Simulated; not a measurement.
**Tl3PS4, one structure, two calculations**

Cell: a COD entry whose atoms were relaxed with PBE, the cell held.

Space group Pnma (No. 62); a = 8.7330, b = 10.8490, c = 8.9590 Å.

| site | Wyckoff | site symmetry | x | y | z |
| --- | --- | --- | --- | --- | --- |
| Tl1 | 8d | 1 | 0.5576 | 0.0483 | 0.1967 |
| Tl9 | 4c | .m. | 0.3808 | 0.2500 | 0.6109 |
| P | 4c | .m. | 0.2770 | 0.2500 | 0.0271 |
| S17 | 8d | 1 | 0.1596 | 0.0942 | 0.9648 |
| S25 | 4c | .m. | 0.3003 | 0.2500 | 0.2579 |
| S29 | 4c | .m. | 0.4938 | 0.2500 | 0.9367 |

One atom of each set is listed.

First run. All values are calculated (DFT, PBE, plane waves and PAW, scalar-relativistic, 420 eV cutoff, Γ-centred 3×3×3 k-points, Fermi–Dirac smearing 0.02 eV), not measured.

```tsv
site	V_zz (10²¹ V/m²)	η
Tl1	-4.05	0.61
Tl9	8.54	0.87
P	0.57	0.25
S17	16.86	0.14
S25	16.71	0.01
S29	16.31	0.11
```

Second run. The same atoms and settings, except that the functional is r2SCAN and the cutoff is 500 eV.

Task: Given the first result, estimate the second.

Result: 

| site | V_zz | η | change of V_zz |
| --- | --- | --- | --- |
| Tl1 | -4.19 | 0.68 | -0.14 |
| Tl9 | 8.75 | 0.93 | +0.21 |
| P | 0.63 | 0.17 | +0.06 |
| S17 | 17.14 | 0.13 | +0.28 |
| S25 | 17.04 | 0.01 | +0.33 |
| S29 | 16.83 | 0.10 | +0.52 |

The largest change of V_zz is on S29, from 16.31 to 16.83. In per cent, |V_zz| changes by +2 to +3 on Tl, +9 on P, +2 to +3 on S (all sites that start above 0.5).

Spin–orbit coupling is left out, which by the program's warning shifts gradients at and beside Tl by some per cent, and by up to a factor of two.
For the second run: The largest force is 0.3 eV/Å, so the atoms aren't at the calculated equilibrium and relaxing them would move these values.

Time and hardware: of two timed runs behind this (inputs of 32 atoms), the shorter needed 2.3 min of wall time and the longer 2.7 min, on one thread of Intel Xeon 6975P-C (Granite Rapids). Launch command: `dft run input.yaml --threads 1 --pin off --max-ram 3072MiB --backend cpu --events-out ev --progress --plain --runs-dir out`. The hosts were shared, and the program was a development build.
